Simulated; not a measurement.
Crystal: ZrSiS.

```
CELL_PARAMETERS angstrom
3.54400 0.00000 0.00000
0.00000 3.54400 0.00000
0.00000 0.00000 8.05500
ATOMIC_POSITIONS crystal
Zr 0.50000 0.00000 0.72750
Zr 0.00000 0.50000 0.27250
S 0.50000 0.00000 0.37800
S 0.00000 0.50000 0.62200
Si 0.50000 0.50000 0.00000
Si 0.00000 0.00000 0.00000
```

Below is the output of the program for this cell. Logs are shortened: lines on timing, memory, paths and dates and some standing lists are left out, and cuts for length are marked.

```text
Warning: RAYON_NUM_THREADS=2 ignored (pool sized by the plan → 2); use --threads N
Engine: dft, x86_64-unknown-linux-gnu
Pseudopotentials: kind: paw
Pseudopotential: Zr, paw, valence charge 12, recommended cutoff 420 eV (normal), Zr.paw
Pseudopotential: S, paw, valence charge 6, recommended cutoff 420 eV (normal), S.paw
Pseudopotential: Si, paw, valence charge 4, recommended cutoff 420 eV (normal), Si.paw
Functional definition: PBE
  parameter kappa = 0.804
  parameter beta = 0.06672455060314922
  exchange = pbe_x(kappa = kappa, mu = beta*pi^2/3)
  correlation = pbe_c(beta = beta)
Crystal: 6 atoms, lattice volume = 101.170 Å³
Basis set: ecut = 420 eV, 1959 PW (Γ), exchange–correlation on 48×48×108 points (8 copies of the dense FFT grid, shifted against one another)
Bands: 28, of which v1, the nominal top of the filled ones, is band 22 counted from 1 (21 counted from 0)
Symmetry: 16 space group operations
Space group: P4/nmm (ITA 129), of the structure as read, at distance tolerance 4.7e-5 Å
k-points: 45 of 256
Non-local potential: Zr, projectors of the file, l = 0: 3, l = 1: 2, l = 2: 2, l = 3: 2
Non-local potential: S, projectors of the file, l = 0: 2, l = 1: 2, l = 2: 2
Non-local potential: Si, projectors of the file, l = 0: 2, l = 1: 2, l = 2: 2
PAW form: soft (Blöchl's): semilocal exchange-correlation on the pseudo side does not see the compensation charge
PAW one-centre angular grid: Zr, 590 points (default); XC on 64 Gauss nodes
PAW one-centre angular grid: S, 110 points (default); XC on 64 Gauss nodes
PAW one-centre angular grid: Si, 110 points (default); XC on 64 Gauss nodes
Initial density: superposition of atomic densities (neutral atoms: chi_scale 0, normalization atom), corrected by the library's trained network
Initial wavefunctions: pseudopotential atomic-orbital guess
Functional: x = pbe(κ = 0.804, μ = 0.2195149727645171), c = pbe(β = 0.06672455060314922)
SCF iter   1: F=—  HF=-11450.779202 eV  |F-HF|=—  |Δ(HF+E_count)|=         —  Δρ=3.54e-3  dr2=1.33e-2  ethr=1.77e-3  ⟨swp⟩=6.5  Hψ=6268  notcnv=0
preconditioner: auto → Resta (q_TF=auto, 2.375 Å⁻¹)  ε∞=7.5  [insulator: Δε(μ)=0.127 eV  Ē_g=7.660 eV  σ=0.011 eV  W_gap=0.64  n_scr=26 (ndim 8)  ℏωp=19.5 eV  f_vac=0.000  D(μ)=5.42/eV (n_scr^D=54)  ε∞_Penn≈7.5]
SCF iter   2: F=—  HF=-11450.780824 eV  |F-HF|=—  |Δ(HF+E_count)|=   1.62e-3  Δρ=1.90e-3  dr2=1.23e-3  ethr=3.02e-5  ⟨swp⟩=2.4  Hψ=1927  notcnv=0  defer=67
SCF iter   3: F=—  HF=-11450.782698 eV  |F-HF|=—  |Δ(HF+E_count)|=   1.87e-3  Δρ=6.70e-4  dr2=1.90e-4  ethr=2.80e-6  ⟨swp⟩=2.3  Hψ=2068  notcnv=0  defer=67
SCF iter   4: F=—  HF=-11450.782956 eV  |F-HF|=—  |Δ(HF+E_count)|=   2.58e-4  Δρ=5.06e-5  dr2=1.68e-6  ethr=4.31e-7  ⟨swp⟩=2.5  Hψ=2085  notcnv=0  defer=67
SCF iter   5: F=—  HF=-11450.783102 eV  |F-HF|=—  |Δ(HF+E_count)|=   1.45e-4  Δρ=1.29e-5  dr2=1.87e-7  ethr=3.82e-9  ⟨swp⟩=2.0  Hψ=1916  notcnv=0  defer=67
SCF iter   6: F=-11450.783102 eV  HF=-11450.783102 eV  |F-HF|=8.04e-9  |Δ(HF+E_count)|=   1.25e-8  Δρ=3.25e-6  dr2=1.65e-8  ethr=2.27e-10  ⟨swp⟩=11.6  Hψ=8222  notcnv=0
SCF 1 converged in 6 iterations: F = -11450.783102 eV  dr2 = 1.65e-8
  greatest PAW one-centre occupation: 0.996 electrons in one spin orbital (limit 2), on the Zr atom at site 1 (counted from 0), in its partial waves of l = 0
SCF converged after 6 iterations
Free energy (F): -11450.783102 eV
Harris-Foulkes:  -11450.783102 eV  (|F-HF|=8.04e-9)
Internal energy: -11450.782762 eV  (E = F + TS)
E sigma→0 (E₀):  -11450.782932 eV
Entropy (-TS):   -0.000339 eV (-0.057 meV/atom)
Fermi energy:    12.976574 eV
--- Per-component energies (eV) ---
  E_band       = -126.148866
  E_kinetic    = 969.888493
  E_local      = -1609.301162  (includes V_loc(G=0)·N_el)
  E_nonlocal   = 265.406575
  E_hartree    = 540.721530
  E_xc         = -634.328088
  E_vxc        = -659.053801  (∫ρ·V_xc dr)
  E_paw        = -8133.488322  (= ΣΔE_a)
  E_vpaw       = -174.529538  (= ΣTr[D̂ρ^β])
  E_aug_tail   = 0.000063  (compensation charges beyond the density's cutoff)
  E_ewald      = -2849.681852
  E_smearing   = -0.000339  (= −TS)
  E_closure    = 0.000000  (closes the sum)
  Σ components = -11450.783102   (vs F -11450.783102, Δ=0.00e0)
--- Forces (eV/Å), atoms counted from 1 ---
  atom   1  Zr     0.00000000     0.00000000     0.33614105
  atom   2  Zr     0.00000000     0.00000000    -0.33614105
  atom   3  S      0.00000000     0.00000000     0.11582060
  atom   4  S      0.00000000     0.00000000    -0.11582060
  atom   5  Si     0.00000000     0.00000000    -0.00000000
  atom   6  Si     0.00000000     0.00000000     0.00000000
  max |Σ_I F_I| component: 0.00e0 eV/Å
--- Stress (GPa, compression-positive) ---
        1.885853       0.000000       0.000000
        0.000000       1.885853       0.000000
        0.000000       0.000000       1.979323
  P = ⅓ Tr σ = 1.9170 GPa (19.170 kbar)
--- Band table (eV; the first three rows and the last of 45) ---
  k-point 0: bands = ["-36.6521", "-36.6503", "-14.7756", "-14.7140", "-14.6360", "-14.6360", "-14.6297", "-14.6297", "-2.1323", "-0.7121", "1.1490", "6.9519", "7.6389", "8.8510", "8.8510", "9.6298", "10.3048", "10.3048", "10.5696", "10.6383", "10.6383", "11.6003", "13.1319", "13.5528", "14.0494", "14.0697", "14.0697", "14.2910"]
  k-point 1: bands = ["-36.6520", "-36.6504", "-14.7694", "-14.7204", "-14.6356", "-14.6356", "-14.6301", "-14.6301", "-2.0984", "-0.7736", "1.1723", "6.6035", "8.3526", "8.8675", "8.8675", "9.6949", "10.2394", "10.2394", "10.4387", "10.6703", "10.6703", "10.9553", "13.4177", "13.7627", "14.0748", "14.1685", "14.1685", "14.2619"]
  k-point 2: bands = ["-36.6518", "-36.6505", "-14.7607", "-14.7292", "-14.6352", "-14.6352", "-14.6305", "-14.6305", "-2.0618", "-0.8370", "1.1947", "6.4147", "8.8847", "8.8847", "9.4141", "9.7860", "9.8320", "10.1816", "10.1816", "10.2872", "10.6943", "10.6943", "13.9948", "14.1125", "14.1305", "14.2208", "14.2774", "14.2774"]
  k-point 44: bands = ["-36.6215", "-36.6215", "-14.8380", "-14.8380", "-14.8311", "-14.8311", "-14.6814", "-14.6814", "-0.7045", "-0.7045", "5.6020", "5.6020", "6.5662", "6.5662", "6.5791", "6.5791", "8.9865", "8.9865", "9.1307", "9.1307", "10.6144", "10.6144", "14.0688", "14.0688", "15.7303", "15.7303", "16.1200", "16.1200"]
```

Question: What input gives this log?

Answer: Single point with PBE, no spin polarisation. The files as run (others can give the same):

input.yaml
```yaml
crystal:
  lattice:
    - [3.544, 0.0, 0.0]
    - [0.0, 3.544, 0.0]
    - [0.0, 0.0, 8.055]
  atoms:
    - { symbol: Zr, position: [0.5, 0.0, 0.7275] }
    - { symbol: Zr, position: [0.0, 0.5, 0.2725] }
    - { symbol: S, position: [0.5, 0.0, 0.378] }
    - { symbol: S, position: [0.0, 0.5, 0.622] }
    - { symbol: Si, position: [0.5, 0.5, 0.0] }
    - { symbol: Si, position: [0.0, 0.0, 0.0] }
hamiltonian:
  xc: pbe
  pseudopotentials: { kind: paw }
kpoints:
  mp_grid: { grid: [8, 8, 4] }
scf:
  occupations: { method: gaussian, width: 0.011 }
output:
  forces: true
  stress: true
  eigenvalues: true
  write_density: true
  write_potential: true
  elf: true
  volumetric_format: npy
```

Potentials or basis: built-in PAW.
Command:
```sh
$ dft run input.yaml --threads 2 --pin off --max-ram 5632MiB --backend cpu --events-out ev --progress --plain --runs-dir out
```

Time and hardware: the PBE single point behind this (6 atoms in its input) needed 2.4 s on 2 threads of Intel Xeon 6975P-C (Granite Rapids), with a peak memory of 0.48 GiB. The host was shared, and the program was a development build.
